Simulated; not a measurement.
The system is Fe.

```
Fe
1.0
     2.43416    0.00000    0.00000
    -1.21708    2.10804    0.00000
     0.00000    0.00000    3.84193
Fe
2
Cartesian
  1.2171 0.7027 2.8815
  0.0000 1.4054 0.9605
```

This isn't the form of Fe at room conditions, which is bcc.

Base run:

- Program: an electronic-structure code
- Functional: PBE
- Potentials or basis: built-in PAW
- Cutoff: 420 eV (not typed: the program's choice for these potentials)
- k mesh: 10 × 10 × 6
- Occupations: fermi-dirac, width 0.05 eV
- Spin: collinear spin, ferromagnetic start
- Starting moments: [2.25, 2.25] μB
- Fixed moment: 4.5 μB

Its results: pressure 51.3 GPa; site moments Fe +2.23 μB.

Q: After a change of settings the same cell gave: pressure 16.3 GPa; site moments Fe +0.75 μB. Which change was it?
A. fixed moment from 4.5 μB to 12 μB; moments at the start from [2.25, 2.25] to [6.0, 6.0]
B. fixed moment from 4.5 μB to 3 μB; moments at the start from [2.25, 2.25] to [1.5, 1.5]
C. fixed moment from 4.5 μB to 1.5 μB; moments at the start from [2.25, 2.25] to [0.75, 0.75]
D. fixed moment from 4.5 μB to 7.5 μB; moments at the start from [2.25, 2.25] to [3.75, 3.75]

A: C.

Caveats: the total moment is fixed, so each spin has its own Fermi level; the thresholds are loose for stress; the pressure on the cell as given is tens of GPa (some runs).

Timing: 7 timed runs behind this (PBE single point; inputs of 2 atoms) needed 1.8 to 2.7 s of wall time each (median 2 s), on 2 threads of Arm Neoverse V2. Launch command: `dft run input.yaml --threads 2 --pin off --max-ram 5632MiB --backend cpu --events-out ev --progress --plain --runs-dir out`. The hosts were shared, so the times are rough. The program was a development build.
